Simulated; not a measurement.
## Telling polymorphs of Li2HN apart by Li-7

Computed with an electronic-structure code: DFT, PBE, plane waves and PAW, scalar-relativistic, 420 eV cutoff. Q(Li-7) = -40.10 mb, I = 3/2. The cells come from the Materials Project (computed, not necessarily observed phases), with the atoms as given or relaxed (PBE, cell held). Spin–orbit coupling is left out.

Problem. Rank the structures by their largest Li-7 |C_Q|, smallest first.
A.
Li2HN
Space group Ima2 (No. 46); a = 7.1201, b = 10.1791, c = 7.1054 Å.

```csv
site,Wyckoff,site symmetry,x,y,z
Li1,4b,m..,0.2500,0.3940,0.4915
Li3,4b,m..,0.7500,0.1203,0.9945
Li4,4b,m..,0.2500,0.1178,0.4976
Li5,8c,1,0.5056,0.3842,0.2612
Li6,8c,1,0.4905,0.8856,0.2301
Li15,4b,m..,0.2500,0.2560,0.7410
H17,4b,m..,0.2500,0.5512,0.1352
H18,4b,m..,0.2500,0.5460,0.8554
H19,8c,1,0.0861,0.6999,0.9995
N25,4b,m..,0.2500,0.4930,0.2547
N26,4b,m..,0.7500,0.9889,0.2348
N27,8c,1,0.4685,0.2600,0.4980
```
B.
Li2HN
Space group Pnma (No. 62); a = 7.8392, b = 3.6005, c = 4.9175 Å.

| site | Wyckoff | site symmetry | x | y | z |
| --- | --- | --- | --- | --- | --- |
| Li1 | 4c | .m. | 0.6013 | 0.2500 | 0.0387 |
| Li5 | 4c | .m. | 0.7034 | 0.2500 | 0.5931 |
| H | 4c | .m. | 0.9212 | 0.2500 | 0.1099 |
| N | 4c | .m. | 0.8516 | 0.2500 | 0.2894 |

Solution. A (0.142 MHz), B (0.389 MHz).

Run times: of two timed runs behind this (inputs of 16 to 32 atoms), the shorter needed 53 s of wall time and the longer 2.1 min, on one thread of Arm Neoverse V2. Launch command: `dft run input.yaml --threads 1 --pin off --max-ram 2560MiB --backend cpu --events-out ev --progress --plain --runs-dir out`. The hosts were shared, and the program was a development build.
